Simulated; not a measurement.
## Ti2Ga: do energies and stresses tell the same story?

Theory: DFT r2SCAN, scalar-relativistic, plane waves, PAW.

Settings: cutoff 500 eV, Γ-centred mesh 9×9×8 on the computed 6-atom cell, Gaussian smearing of 0.10 eV; no spin polarisation.

Relaxed cell: P6_3/mmc, a = 4.502 Å, b = 4.502 Å, c = 5.456 Å, α = 90.00°, β = 90.00°, γ = 120.00°, 6 atoms in the primitive cell. Whether it is the stable form of this composition wasn't checked.

Energies at zero smearing and pressures from the stress tensor, at volumes with shape and atoms relaxed:
| V (Å³/atom) | E − E(first) (meV/atom) | P (GPa) |
| --- | --- | --- |
| 15.000 | 0.00 | 8.98 |
| 15.479 | -19.37 | 4.15 |
| 15.958 | -25.33 | 0.00 |
| 16.437 | -19.74 | -3.58 |
| 16.915 | -4.22 | -6.66 |

Check P = −dE/dV between neighbouring volumes, and get the bulk modulus from the pressures alone.

With 1 eV/Å³ = 160.2 GPa:
```csv
middle V (Å³/atom),−ΔE/ΔV (GPa),mean P (GPa)
15.240,6.484,6.567
15.718,1.992,2.075
16.197,-1.871,-1.790
16.676,-5.193,-5.118
```

The two differ by 0.08 GPa at most. The mean of two end pressures misses the average over a step by about ΔV² P″/12, up to 0.06 GPa here; with that taken off 0.04 GPa remains. The stress is the derivative of the free energy, not of the energy at zero smearing, and with free energies 0.00 GPa remains. Around V = 15.958 Å³/atom, the two neighbours give B = −V ΔP/ΔV = 15.958 × 7.73 / 0.957 = 128.8 GPa, against B0 = 128.6 GPa from the Birch–Murnaghan fit of the energies.

Wall time of the runs with 6 atoms in the input, where recorded: r2SCAN fixed-volume relaxation (4 runs), 60 to 77 s each; r2SCAN single point, 1.8 min; r2SCAN cell relaxation, 2 min. They ran on one thread of Intel Xeon 6975P-C (Granite Rapids). Launch command: `dft run input.yaml --threads 1 --pin off --max-ram 2560MiB --backend cpu --events-out ev --progress --plain --runs-dir out`. This isn't a like-for-like benchmark. The hosts were shared, and the program was a development build.
